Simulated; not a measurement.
**CaSb2O6: the band gap up the ladder of functionals**

An exercise on one series of results from a longer session: the logs are not shown, and one member is left open.

Program: an electronic-structure code. PAW datasets, plane waves. The values are computed, spin-unpolarised, and not measurements.

### Starting point

The cell was relaxed beforehand with r2SCAN.

The symmetry is P-31m (No. 162, trigonal); a = 5.257 Å, c = 5.030 Å in the conventional setting, 13.38 Å³ an atom. Around Ca lie 6 O at 2.40 Å; around Sb lie 6 O at 1.99 Å; around O lie 2 Sb at 1.99 Å and 1 Ca at 2.40 Å.

Structure file:

```cif
data_structure
_symmetry_space_group_name_H-M 'P-31m'
_symmetry_Int_Tables_number 162
_cell_length_a 5.2568
_cell_length_b 5.2568
_cell_length_c 5.0299
_cell_angle_alpha 90.000
_cell_angle_beta 90.000
_cell_angle_gamma 120.000
_cell_volume 120.38
loop_
_atom_site_label
_atom_site_type_symbol
_atom_site_symmetry_multiplicity
_atom_site_Wyckoff_symbol
_atom_site_fract_x
_atom_site_fract_y
_atom_site_fract_z
_atom_site_occupancy
Ca1 Ca 1 a 0.00000 0.00000 0.00000 1
Sb1 Sb 2 d 0.33333 0.66667 0.50000 1
O1 O 6 k 0.36819 0.00000 0.28317 1
```

Set-up of the first run:

File input.yaml:

```yaml
crystal:
  lattice:
    - [5.2568272921, 0.0, 0.0]
    - [-2.6284136461, 4.5525459783, 0.0]
    - [0.0, 0.0, 5.0298942503]
  atoms:
    - { symbol: Ca, position: [0.0, 0.0, 0.0] }
    - { symbol: Sb, position: [0.3333333333, 0.6666666667, 0.5] }
    - { symbol: Sb, position: [0.6666666667, 0.3333333333, 0.5] }
    - { symbol: O, position: [0.3681897729, 0.0, 0.2831718434] }
    - { symbol: O, position: [0.0, 0.3681897729, 0.2831718434] }
    - { symbol: O, position: [0.6318102271, 0.6318102271, 0.2831718434] }
    - { symbol: O, position: [0.0, 0.6318102271, 0.7168281566] }
    - { symbol: O, position: [0.6318102271, 0.0, 0.7168281566] }
    - { symbol: O, position: [0.3681897729, 0.3681897729, 0.7168281566] }
kpoints:
  mp_grid: { grid: [6, 6, 6] }
  band_path:
    path:
      - [[0.0, 0.0, 0.0], [0.5, 8.991953804841e-18, -5.45703532019e-33], [0.3333333333333, 0.3333333333333, -4.268710680178e-33], [0.0, 0.0, 0.0], [-2.11289633328e-49, 1.734268494445e-50, 0.5], [0.5, 8.991953804841e-18, 0.5], [0.3333333333333, 0.3333333333333, 0.5], [-2.11289633328e-49, 1.734268494445e-50, 0.5]]
      - [[0.5, 8.991953804841e-18, 0.5], [0.5, 8.991953804841e-18, -5.45703532019e-33]]
      - [[0.3333333333333, 0.3333333333333, 0.5], [0.3333333333333, 0.3333333333333, -4.268710680178e-33], [0.3333333333333, 0.3333333333333, -0.5]]
    npoints: 10
hamiltonian:
  xc: pbe
scf:
  occupations: { method: fermi_dirac, width: 0.02 }
  n_extra_bands: 6
output:
  forces: true
  stress: true
  eigenvalues: true
```

Started as:

```sh
> dft run input.yaml --threads 2 --pin off --max-ram 29491MiB --backend cpu --events-out ev --progress --plain --runs-dir out
```

Among the steps run: PBE band path; Single point with r2SCAN; HSE06; PBE+SOC; PBE0 at the same geometry.

One table of the session follows, with a row left open; its other results are not shown here.

```
  level  gap (eV)
    PBE      3.06
 r2SCAN      3.66
  HSE06         ?
PBE+SOC      3.06
   PBE0      5.52
```

Estimate the missing values for HSE06.

The run gave: gap (eV): 4.78. In the column «gap (eV)» it lies between r2SCAN (3.66) and PBE0 (5.52).

Meshes: PBE 6×6×6, r2SCAN 6×6×6, HSE06 6×6×4, PBE+SOC 6×6×6, PBE0 6×6×4

PBE reaches 64 % of the HSE06 value, and r2SCAN 77 %. PBE0 lies 0.74 eV above HSE06, which differs from it by screening the long-range exchange.

Caveats from the session: Warnings in the runs' records: stress exchange threshold loose, stress scf threshold loose.

Cost: 5 timed runs behind this (inputs of 9 atoms) took 5.7 to 93 s of wall time each (median 13 s), on 2 threads of AMD EPYC 7R13 (Zen 3), plus one NVIDIA H100 GPU for 3 of the runs. For example: PBE band structure, 12 s on 2 threads; r2SCAN single point, 13 s on 2 threads; HSE06 single point, 86 s on one NVIDIA H100 GPU, with 2 threads; PBE0 single point, 93 s on one NVIDIA H100 GPU, with 2 threads. Each time covers all that its run computed. The hosts were shared with other jobs. The program was a development build.
